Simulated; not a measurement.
CaPd: short molecular dynamics at 1200 K

The calculation used DFT PBE, scalar-relativistic, plane waves, PAW. Settings: plane waves to 420 eV, k-mesh 2×2×2 (shifted by 0.5, 0.5, 0.5 steps), Fermi–Dirac smearing 0.1 eV. The mesh is coarse. No spin polarisation.

16 atoms, starting at 1.04 times the perfect crystal's volume (space group Pm-3m, the cell as given, not relaxed at this level); Langevin thermostat at 1200 K (friction 0.02 fs⁻¹), fixed cell; 20 steps of 6 fs. The run is short and not equilibrated. The crystal has no gap, and so coarse a mesh can leave errors of tens of meV/atom and of a GPa or more. The time step is on the long side.

First frame:

```yaml
crystal:
  lattice:
    - [0.00000, 0.00000, -7.10364]
    - [0.00000, -7.10364, 0.00000]
    - [-7.10364, 0.00000, 0.00000]
  atoms:
    - { symbol: Ca, position: [0.50000, 0.50000, 0.50000] }
    - { symbol: Ca, position: [0.00000, 0.50000, 0.50000] }
    - { symbol: Ca, position: [0.50000, 0.00000, 0.50000] }
    - { symbol: Ca, position: [0.00000, 0.00000, 0.50000] }
    - { symbol: Ca, position: [0.50000, 0.50000, 0.00000] }
    - { symbol: Ca, position: [0.00000, 0.50000, 0.00000] }
    - { symbol: Ca, position: [0.50000, 0.00000, 0.00000] }
    - { symbol: Ca, position: [0.00000, 0.00000, 0.00000] }
    - { symbol: Pd, position: [0.25000, 0.25000, 0.25000] }
    - { symbol: Pd, position: [0.75000, 0.25000, 0.25000] }
    - { symbol: Pd, position: [0.25000, 0.75000, 0.25000] }
    - { symbol: Pd, position: [0.75000, 0.75000, 0.25000] }
    - { symbol: Pd, position: [0.25000, 0.25000, 0.75000] }
    - { symbol: Pd, position: [0.75000, 0.25000, 0.75000] }
    - { symbol: Pd, position: [0.25000, 0.75000, 0.75000] }
    - { symbol: Pd, position: [0.75000, 0.75000, 0.75000] }
```

| Quantity | Value |
| --- | --- |
| Mean temperature over the second half | 1069 K |
| Mean pressure over the second half (kinetic part included) | 1.9 GPa |
| Mean potential energy above the perfect crystal (as given, at volume ratio 1; besides heat the difference comes from the volume, 4 % larger; the free energy holds the electrons' entropy) | 146 meV/atom |
| Mean-square drift of Ca from first to last step (mean shift of all atoms removed) | 0.09 Å² |
| Mean-square drift of Pd from first to last step (mean shift of all atoms removed) | 0.16 Å² |

Pair distribution functions g(r), second half of the run, up to half the cell's height:

```
r (Å) Ca-Ca Ca-Pd Pd-Pd
 2.35    0.0    0.0    0.0
 2.45    0.0    0.2    0.0
 2.55    0.0    0.9    0.0
 2.65    0.0    0.8    0.0
 2.75    0.0    2.9    0.0
 2.85    0.0    2.9    0.0
 2.95    0.0    5.3    0.4
 3.05    0.3    5.8    0.9
 3.15    0.6    4.0    1.2
 3.25    0.5    2.3    3.8
 3.35    1.5    2.1    1.9
 3.45    3.3    1.3    1.0
```

Along the run (potential energy from its first value; pressure with the kinetic part):

```csv
t (fs),T (K),ΔE_pot (meV/atom),P (GPa)
0.0,1125,0.0,-1.1
6.0,1664,3.7,-0.7
12.0,1679,15.0,-0.5
18.0,1814,32.5,-0.1
24.0,1192,53.0,-0.1
30.0,1152,73.0,0.3
36.0,1088,90.5,0.6
42.0,895,106.4,0.8
48.0,852,120.5,1.0
54.0,884,130.7,1.2
60.0,975,142.1,1.5
66.0,1061,152.3,1.7
72.0,1258,148.3,1.8
78.0,1186,134.4,1.6
84.0,1307,126.6,1.6
90.0,1342,127.3,1.8
96.0,1137,130.1,1.9
102.0,954,135.6,2.0
108.0,978,145.8,2.3
114.0,830,155.5,2.4
120.0,735,164.1,2.5
```

Wall-clock times with 16 atoms in the input: PBE single point, 2.6 s; PBE dynamics run, 3.6 min. They ran on 4 threads (processor not recorded). Launch command: `dft run input.yaml --threads 4 --pin off --max-ram 5120MiB --backend cpu --events-out ev --progress --plain --runs-dir out`. Each time covers all that its run computed. The program was a development build.
